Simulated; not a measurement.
**Nb6AlGe: bonding charge in real space**

Aim: see in Nb6AlGe how the density differs from that of free atoms, which states sit where and how expansion changes the bonding charge. The geometry is as listed and is not relaxed.

Computed with an electronic-structure code (DFT PBE, scalar-relativistic, plane waves, PAW, unless a step's input says otherwise).

### Step 1. The system as given

The structure is cubic, space group Pm-3 (No. 200). Conventional cell: a = 5.194 Å, b = 5.194 Å, c = 5.194 Å, α = 90.00°, β = 90.00°, γ = 90.00°. Al (site symmetry m-3) has 12 Nb at 2.90 Å as nearest neighbours. Nb (site symmetry mm2) is surrounded by 2 Nb at 2.60 Å and 2 Al at 2.90 Å and 2 Ge at 2.90 Å. Ge (site symmetry m-3) has 12 Nb at 2.90 Å as nearest neighbours.

Coordinates:

```cif
data_structure
_symmetry_space_group_name_H-M 'P 1'
_symmetry_Int_Tables_number 1
_cell_length_a 5.1938
_cell_length_b 5.1938
_cell_length_c 5.1938
_cell_angle_alpha 90.000
_cell_angle_beta 90.000
_cell_angle_gamma 90.000
_cell_volume 140.10
loop_
_atom_site_label
_atom_site_type_symbol
_atom_site_fract_x
_atom_site_fract_y
_atom_site_fract_z
_atom_site_occupancy
Al1 Al 0.50000 0.50000 0.50000 1
Nb1 Nb 0.00000 0.50000 0.74995 1
Nb2 Nb 0.50000 0.25005 0.00000 1
Nb3 Nb 0.74995 0.00000 0.50000 1
Nb4 Nb 0.00000 0.50000 0.25005 1
Nb5 Nb 0.50000 0.74995 0.00000 1
Nb6 Nb 0.25005 0.00000 0.50000 1
Ge1 Ge 0.00000 0.00000 0.00000 1
```

The structure comes from the Materials Project (structure only).

### Step 2. Ground state at the listed geometry

Contents of input.yaml:

```yaml
crystal:
  lattice:
    - [5.193789, 0.0, 0.0]
    - [0.0, 5.193789, 0.0]
    - [0.0, 0.0, 5.193789]
  atoms:
    - { symbol: Al, position: [0.5, 0.5, 0.5] }
    - { symbol: Nb, position: [0.0, 0.5, 0.74995] }
    - { symbol: Nb, position: [0.5, 0.25005, 0.0] }
    - { symbol: Nb, position: [0.74995, 0.0, 0.5] }
    - { symbol: Nb, position: [0.0, 0.5, 0.25005] }
    - { symbol: Nb, position: [0.5, 0.74995, 0.0] }
    - { symbol: Nb, position: [0.25005, 0.0, 0.5] }
    - { symbol: Ge, position: [0.0, 0.0, 0.0] }
basis:
  ecutwfc: 420
  fft_grid_basis: typed
kpoints:
  mp_grid: { grid: [8, 8, 8] }
hamiltonian:
  xc: pbe
  pseudopotentials: { kind: paw }
scf:
  occupations: { method: gaussian, width: 0.05 }
output:
  forces: true
  stress: true
  eigenvalues: true
  bader: true
  write_density: true
  volumetric_format: npy
  elf: true
```

Started as:

```sh
> dft run input.yaml --threads 2 --pin off --max-ram 4096MiB --backend cpu --events-out ev --progress --plain --runs-dir out
```

Log, cut to the lines that bear on the results:

```text
Warning: RAYON_NUM_THREADS=2 ignored (pool sized by the plan → 2); use --threads N
[...]
Pseudopotentials: kind: paw
Pseudopotential: Al, paw, valence charge 3, recommended cutoff 420 eV (normal), Al.paw
Pseudopotential: Nb, paw, valence charge 13, recommended cutoff 420 eV (normal), Nb.paw
Pseudopotential: Ge, paw, valence charge 14, recommended cutoff 420 eV (normal), Ge.paw
Functional definition: PBE
[...]
Crystal: 8 atoms, lattice volume = 140.105 Å³
Basis set: ecut = 420 eV, 2777 PW (Γ), exchange–correlation on 72×72×72 points (8 copies of the dense FFT grid, shifted against one another)
Bands: 57, of which v1, the nominal top of the filled ones, is band 48 counted from 1 (47 counted from 0)
Symmetry: 24 space group operations
Space group: Pm-3 (ITA 200), of the structure as read, at distance tolerance 5.2e-5 Å
k-points: 45 of 512
[...]
SCF iter   1: F=—  HF=-32148.134859 eV  |F-HF|=—  |Δ(HF+E_count)|=         —  Δρ=5.84e-3  dr2=4.40e-2  ethr=1.77e-3  ⟨swp⟩=5.9  Hψ=9930  notcnv=0  defer=9
[...]
SCF iter   7: F=-32148.119276 eV  HF=-32148.119276 eV  |F-HF|=3.93e-10  |Δ(HF+E_count)|=   9.25e-8  Δρ=2.52e-6  dr2=4.00e-9  ethr=4.86e-11  ⟨swp⟩=4.0  Hψ=6376  notcnv=0
[...]
SCF converged after 7 iterations
Free energy (F): -32148.119276 eV
[...]
E sigma→0 (E₀):  -32148.110009 eV
Entropy (-TS):   -0.018536 eV (-2.317 meV/atom)
Fermi energy:    16.155971 eV
[...]
--- Forces (eV/Å), atoms counted from 1 ---
  atom   1  Al     0.00000000    -0.00000000     0.00000000
  atom   2  Nb     0.00000000     0.00000000     0.03028711
  atom   3  Nb    -0.00000000    -0.03028711     0.00000000
  atom   4  Nb     0.03028711     0.00000000     0.00000000
  atom   5  Nb     0.00000000     0.00000000    -0.03028711
  atom   6  Nb     0.00000000     0.03028711     0.00000000
  atom   7  Nb    -0.03028711     0.00000000     0.00000000
  atom   8  Ge    -0.00000000     0.00000000     0.00000000
[...]
--- Stress (GPa, compression-positive) ---
       -1.506667      -0.000000       0.000000
       -0.000000      -1.506667       0.000000
        0.000000       0.000000      -1.506667
  P = ⅓ Tr σ = -1.5067 GPa (-15.067 kbar)
--- Band table (eV; the first three rows and the last of 45) ---
[...]
--- Bader charges: 8 sites ---
  site symbol  charge [e]  shift [e]
     0     Al     -0.0268     0.0000
     1     Nb      0.1813     0.0000
     2     Nb      0.1813     0.0000
     3     Nb      0.1813     0.0000
     4     Nb      0.1814     0.0000
     5     Nb      0.1813     0.0000
     6     Nb      0.1813     0.0000
     7     Ge     -1.0612     0.0000
  estimated error of the sums over rays = 3.8e-4 e
```

Wall time 55 s (2 threads of Arm Neoverse N1, shared host); peak memory 0.57 GiB.

### Step 3. Density, ELF and deformation density

Density in a lattice plane of the grid's cell (edges 5.19 and 5.19 Å, at 0.000 of the third edge), which holds Nb and Ge.

Ten even steps from '0' (0.20 e/Å³) to '9' (55.28 e/Å³):
```
530000000000000000000003
000000000000000000000000
000000000000000000000000
000000000000000000000000
000000000000000000000000
000000000000000000000000
000000000000000000000000
000000000000000000000000
000000000000000000000000
000000000000000000000000
000000000000000000000000
000000000000000000000000
000000000000000000000000
000000000000000000000000
000000000000000000000000
000000000000000000000000
000000000000000000000000
000000000000000000000000
530000000000000000000003
961000000000000000000016
```
Columns run along the first of these edges and rows up along the second, over one cell in 24 and 20 even steps from the bottom left corner. Atoms in the plane (fractional): Nb at (0.75, 0.50), Nb at (0.25, 0.50), Ge at (0.00, 0.00).

ELF in the same plane.

Ten even steps from '0' (0.00) to '9' (0.77):
```
001356654333333345665310
123456654444444445665432
445566655554445555666554
555554444566666544445555
665321122456765422112356
442112322235653222321124
322357875323432357875322
334699998643334689999643
346997579863336897579964
347983038974347983038974
346997579863336897579964
334699998643334689999643
322357875323432357875322
442112322235653222321124
665321122456765422112356
555554444566666544445555
445566655554445555666554
123456654444444445665432
001356654333333345665310
100346653333333335664300
```
Columns run along the first of these edges and rows up along the second, over one cell in 24 and 20 even steps from the bottom left corner. Atoms in the plane (fractional): Nb at (0.75, 0.50), Nb at (0.25, 0.50), Ge at (0.00, 0.00).

Both are smooth fields of the valence electrons: close to the nuclei they are not physical.

The highest ELF values outside the cores: 0.63 in the shell around Al, 1.1 Å from Al; 0.54 between the atoms, 1.8 Å from Nb; 0.53 beside Ge, off the lines to its neighbours, 1.2 Å from Ge.

The reference for the deformation density is the superposition of neutral spherical atoms (taken from a run stopped after its first cycle, not shown).

Deformation density: the crystal less neutral atoms. These are valence pseudo-densities (PAW): inside the atomic spheres they are not the true ones.

Deformation density in a lattice plane of the grid's cell (edges 5.19 and 5.19 Å, at 0.000 of the third edge), which holds Nb and Ge.

Values in 10⁻³ e/Å³, 12 rows by 12 columns:
```
 -31.75  -74.69   -0.63   38.80   40.32   58.53   80.81   58.53   40.32   38.80   -0.63  -74.69
 -21.25   -3.29   23.14   34.71   42.63   56.74   66.06   56.74   42.63   34.71   23.14   -3.29
  35.61   21.73   -6.24  -14.20   13.67   51.46   67.69   51.46   13.67  -14.20   -6.24   21.73
  36.48  -14.79 -112.11 -134.16 -104.97   13.29   63.86   13.29 -104.97 -134.16 -112.11  -14.79
  66.07  -12.25  -91.70   19.84 -156.87  -10.48   73.71  -10.48 -156.87   19.84  -91.70  -12.25
 105.59   44.40  -39.68  -49.84  -22.74   39.99   94.60   39.99  -22.74  -49.84  -39.68   44.40
  66.07  -12.25  -91.70   19.84 -156.87  -10.48   73.71  -10.48 -156.87   19.84  -91.70  -12.25
  36.48  -14.79 -112.11 -134.16 -104.97   13.29   63.86   13.29 -104.97 -134.16 -112.11  -14.79
  35.61   21.73   -6.24  -14.20   13.67   51.46   67.69   51.46   13.67  -14.20   -6.24   21.73
 -21.25   -3.29   23.14   34.71   42.63   56.74   66.06   56.74   42.63   34.71   23.14   -3.29
 -31.75  -74.69   -0.63   38.80   40.32   58.53   80.81   58.53   40.32   38.80   -0.63  -74.69
 389.16  -31.75  -21.25   35.61   36.48   66.07  105.59   66.07   36.48   35.61  -21.25  -31.75
```
Columns run along the first of these edges and rows up along the second, over one cell in 12 and 12 even steps from the bottom left corner. Atoms in the plane (fractional): Nb at (0.75, 0.50), Nb at (0.25, 0.50), Ge at (0.00, 0.00).

*What does the deformation density say about the bonding?*

Nb–Nb (2.60 Å): Δρ is +0.09 e/Å³ at the midpoint, where it peaks: charge gathers in the bond, as in covalent bonding. Al–Nb (2.90 Å): Δρ is +0.01 e/Å³ at the midpoint. Ge–Nb (2.90 Å): Δρ is +0.008 e/Å³ at the midpoint. Outside the cores the largest gain is 0.11 e/Å³, 1.3 Å from a Nb nucleus, and the largest loss 0.11 e/Å³, at the edge of the Nb core regions. In all about 0.36 e an atom is rearranged against the free atoms. Bader charges: Al −0.03, Nb +0.18 and Ge −1.06 e.

*Metal or insulator at this level?*

It is a metal at this level of theory.

### Step 4. Densities by energy window

The windows are set from the levels of the base run, in eV from its Fermi level.

input.yaml: that of step 2 with these lines changed.

```diff
@@ -24,9 +24,28 @@
   occupations: { method: gaussian, width: 0.05 }
+  n_extra_bands: 8
 output:
   forces: true
-  stress: true
+  stress: false
   eigenvalues: true
-  bader: true
-  write_density: true
+  bader: false
+  write_density: false
   volumetric_format: npy
-  elf: true
+  band_densities:
+    - { e_range: [-0.25, 0.25] }
+    - { e_range: [-1.2, 0.0] }
+    - { e_range: [0.0, 1.2] }
+    - { e_range: [-4.75, -3.15] }
+    - { e_range: [-3.15, -1.58] }
+    - { e_range: [-6.34, -5.05] }
+    - { e_range: [-9.46, -8.45] }
+  dos:
+    e_range: [-30, 8]
+    de: 0.02
+    method: { smearing: { sigma: 0.03, scheme: gaussian } }
+    projected: { site_lists: { Al: [Al], Ge: [Ge], Nb: [Nb] } }
+checkpoint:
+  read: start.run
+  write: ck
+  compress: false
+  write_wavefunctions: false
+  write_every: 100000
```

Started as:

```sh
> dft run input.yaml --threads 2 --pin off --max-ram 4096MiB --backend cpu --events-out ev --progress --plain --runs-dir out
```

Log, cut to the lines that bear on the results:

```text
Warning: RAYON_NUM_THREADS=2 ignored (pool sized by the plan → 2); use --threads N
scf.n_extra_bands = 8 over 48 filled bands (N_el = 95.0): the run solves 56 bands
[...]
Pseudopotentials: kind: paw
Pseudopotential: Al, paw, valence charge 3, recommended cutoff 420 eV (normal), Al.paw
Pseudopotential: Nb, paw, valence charge 13, recommended cutoff 420 eV (normal), Nb.paw
Pseudopotential: Ge, paw, valence charge 14, recommended cutoff 420 eV (normal), Ge.paw
Functional definition: PBE
[...]
Crystal: 8 atoms, lattice volume = 140.105 Å³
Basis set: ecut = 420 eV, 2777 PW (Γ), exchange–correlation on 72×72×72 points (8 copies of the dense FFT grid, shifted against one another)
Bands: 56, of which v1, the nominal top of the filled ones, is band 48 counted from 1 (47 counted from 0)
Symmetry: 24 space group operations
Space group: Pm-3 (ITA 200), of the structure as read, at distance tolerance 5.2e-5 Å
[...]
  atom   4  Nb     0.03028664     0.00000000     0.00000000
  atom   5  Nb     0.00000000     0.00000000    -0.03028664
  atom   6  Nb     0.00000000     0.03028664     0.00000000
  atom   7  Nb    -0.03028664     0.00000000     0.00000000
  atom   8  Ge    -0.00000000     0.00000000     0.00000000
[...]
--- Band table (eV; the first three rows and the last of 45) ---
[...]
--- Band densities, each state counted as filled ---
  window                                       electrons  max residual (eV)  cut levels
  e_range: [-0.25, 0.25]                        5.558594             4.0e-4           0
  e_range: [-1.2, 0]                           10.589844             3.3e-6           0
  e_range: [0, 1.2]                             5.640625             2.8e-4           0
  e_range: [-4.75, -3.15]                       5.964844             2.3e-6           0
  e_range: [-3.15, -1.58]                      14.050781             2.2e-6           0
  e_range: [-6.34, -5.05]                       2.000000             2.0e-6           0
  e_range: [-9.46, -8.45]                       2.000000             2.3e-6           0
```

Run time: 25 s. Hardware: 2 threads of Arm Neoverse N1, shared host; peak memory 0.56 GiB.

```csv
window (eV from the Fermi level),what it holds,electrons a cell,main Löwdin character
−9.5 to −8.4 eV,a separate group of bands,2.00,"Ge 4s (55 %), Nb 5s (20 %) and Nb 4d (20 %)"
−6.3 to −5.0 eV,a separate group of bands,2.00,"Al 3s (35 %), Nb 5s (30 %) and Nb 4d (30 %)"
−4.8 to −3.1 eV,the lower third of the occupied valence band,5.96,"Nb 4d (45 %), Ge 4p (25 %) and Nb 5s (15 %)"
−3.1 to −1.6 eV,the middle third of the occupied valence band,14.05,Nb 4d (80 %)
−1.2 to 0.0 eV,the filled states just under the Fermi level,10.59,Nb 4d (90 %)
−0.25 to +0.25 eV,the states at the Fermi level,5.56,Nb 4d (85 %)
0.0 to +1.2 eV,the empty states just over the Fermi level,5.64,Nb 4d (90 %)
```

Density of the states at the Fermi level, scaled to one electron a cell, in a lattice plane of the grid's cell (edges 5.19 and 5.19 Å, at 0.000 of the third edge), which holds Nb and Ge.

Ten even steps from '0' (1.76 × 10⁻³ per Å³) to '9' (27.63 × 10⁻³ per Å³):
```
000000001122222110000000
000000001111111110000000
000000011111111111000000
000000111111111111100000
000001222222122222210000
111123443222122234432111
111247875321112357874211
222479985321112358997422
224688877532223577888642
234788799742224799788743
224688877532223577888642
222479985321112358997422
111247875321112357874211
111123443222122234432111
000001222222122222210000
000000111111111111100000
000000011111111111000000
000000001111111110000000
000000001122222110000000
210000001122222110000001
```
Columns run along the first of these edges and rows up along the second, over one cell in 24 and 20 even steps from the bottom left corner. Atoms in the plane (fractional): Nb at (0.75, 0.50), Nb at (0.25, 0.50), Ge at (0.00, 0.00).

Löwdin projections on the PAW files' atomic orbitals give Nb 4d (85 %). In space (atomic cells sized by Bader volumes) the density divides as Nb about 90 %, Ge little and Al little. 

### Step 5. The cell at 120 % of its volume

Fractional coordinates and the k mesh are kept.

input.yaml: that of step 2 with these lines changed.

```diff
@@ -2,5 +2,5 @@
   lattice:
-    - [5.193789, 0.0, 0.0]
-    - [0.0, 5.193789, 0.0]
-    - [0.0, 0.0, 5.193789]
+    - [5.5192243874, 0.0, 0.0]
+    - [0.0, 5.5192243874, 0.0]
+    - [0.0, 0.0, 5.5192243874]
   atoms:
```

Started as:

```sh
> dft run input.yaml --threads 2 --pin off --max-ram 4096MiB --backend cpu --events-out ev --progress --plain --runs-dir out
```

Log, cut to the lines that bear on the results:

```text
Warning: RAYON_NUM_THREADS=2 ignored (pool sized by the plan → 2); use --threads N
[...]
Pseudopotentials: kind: paw
Pseudopotential: Al, paw, valence charge 3, recommended cutoff 420 eV (normal), Al.paw
Pseudopotential: Nb, paw, valence charge 13, recommended cutoff 420 eV (normal), Nb.paw
Pseudopotential: Ge, paw, valence charge 14, recommended cutoff 420 eV (normal), Ge.paw
Functional definition: PBE
[...]
Crystal: 8 atoms, lattice volume = 168.126 Å³
Basis set: ecut = 420 eV, 3287 PW (Γ), exchange–correlation on 80×80×80 points (8 copies of the dense FFT grid, shifted against one another)
Bands: 57, of which v1, the nominal top of the filled ones, is band 48 counted from 1 (47 counted from 0)
Symmetry: 24 space group operations
Space group: Pm-3 (ITA 200), of the structure as read, at distance tolerance 5.5e-5 Å
k-points: 45 of 512
[...]
  atom   2  Nb     0.00000000     0.00000000    -0.01142755
  atom   3  Nb     0.00000000     0.01142755     0.00000000
  atom   4  Nb    -0.01142755     0.00000000     0.00000000
  atom   5  Nb     0.00000000     0.00000000     0.01142755
  atom   6  Nb     0.00000000    -0.01142755     0.00000000
  atom   7  Nb     0.01142755     0.00000000     0.00000000
  atom   8  Ge    -0.00000000     0.00000000     0.00000000
[...]
--- Stress (GPa, compression-positive) ---
      -21.430130      -0.000000       0.000000
       -0.000000     -21.430130       0.000000
        0.000000       0.000000     -21.430130
  P = ⅓ Tr σ = -21.4301 GPa (-214.301 kbar)
--- Band table (eV; the first three rows and the last of 45) ---
[...]
--- Bader charges: 8 sites ---
  site symbol  charge [e]  shift [e]
     0     Al     -0.2364     0.0000
     1     Nb      0.2086     0.0000
     2     Nb      0.2086     0.0000
     3     Nb      0.2086     0.0000
     4     Nb      0.2086     0.0000
     5     Nb      0.2086     0.0000
     6     Nb      0.2086     0.0000
     7     Ge     -1.0151     0.0000
  estimated error of the sums over rays = 4.2e-4 e
```

Run time: 61 s. Hardware: 2 threads of Arm Neoverse N1, shared host; peak memory 0.62 GiB.

Deformation density at this volume.

Deformation density in a lattice plane of the grid's cell (edges 5.52 and 5.52 Å, at 0.000 of the third edge), which holds Nb and Ge.

Ten even steps from ' ' (-178.95 × 10⁻³ e/Å³) to '@' (371.83 × 10⁻³ e/Å³):
```
++--::::------------==========------------::::--
::::::::----------==============----------::::::
::::::------------==============------------::::
------------------==============----------------
--------------------==========------------------
------::::....::::----======----::::....::::----
----::....      ..::--======--::..      ....::--
==--::..  ..::    ..--======--..    ::..  ..::--
====--::::----::..::--======--::..::----::::--==
++====--::::..::----==========----::..::::--====
====--::::----::..::--======--::..::----::::--==
==--::..  ..::    ..--======--..    ::..  ..::--
----::....      ..::--======--::..      ....::--
------::::....::::----======----::::....::::----
--------------------==========------------------
------------------==============----------------
::::::------------==============------------::::
::::::::----------==============----------::::::
++--::::------------==========------------::::--
@@**::::::--------======++======--------::::::**
```
Columns run along the first of these edges and rows up along the second, over one cell in 24 and 20 even steps from the bottom left corner. Atoms in the plane (fractional): Nb at (0.75, 0.50), Nb at (0.25, 0.50), Ge at (0.00, 0.00).

*Where does charge go when the atoms form this crystal?*

Nb–Nb (2.76 Å): Δρ is +0.09 e/Å³ at the midpoint, where it peaks: charge gathers in the bond, as in covalent bonding.
Al–Nb (3.09 Å): Δρ is +0.01 e/Å³ at the midpoint.
Ge–Nb (3.09 Å): Δρ is +0.009 e/Å³ at the midpoint.
Outside the cores the largest gain is 0.1 e/Å³, 1.4 Å from a Nb nucleus, and the largest loss 0.11 e/Å³, at the edge of the Nb core regions.
In all about 0.39 e an atom is rearranged against the free atoms.
Bader charges: Al −0.24, Nb +0.21 and Ge −1.01 e.

### Step 6. What came out

| quantity | value |
| --- | --- |
| gap on the mesh | none (metal) |
| pressure | -1.5 GPa |
| Bader charges | Al -0.03, Nb +0.18, Ge -1.06 e |
| the states at the Fermi level | Nb 4d (85 %) |
| at 120 % volume | -21.4 GPa, gap none (metal), Bader Al -0.24, Nb +0.21, Ge -1.01 e |

Nb–Nb (2.60 Å): Δρ is +0.09 e/Å³ at the midpoint, where it peaks: charge gathers in the bond, as in covalent bonding. Al–Nb (2.90 Å): Δρ is +0.01 e/Å³ at the midpoint. Nb–Nb goes from 2.60 to 2.76 Å with the volume, and the deformation density at its midpoint stays at +0.09 e/Å³.
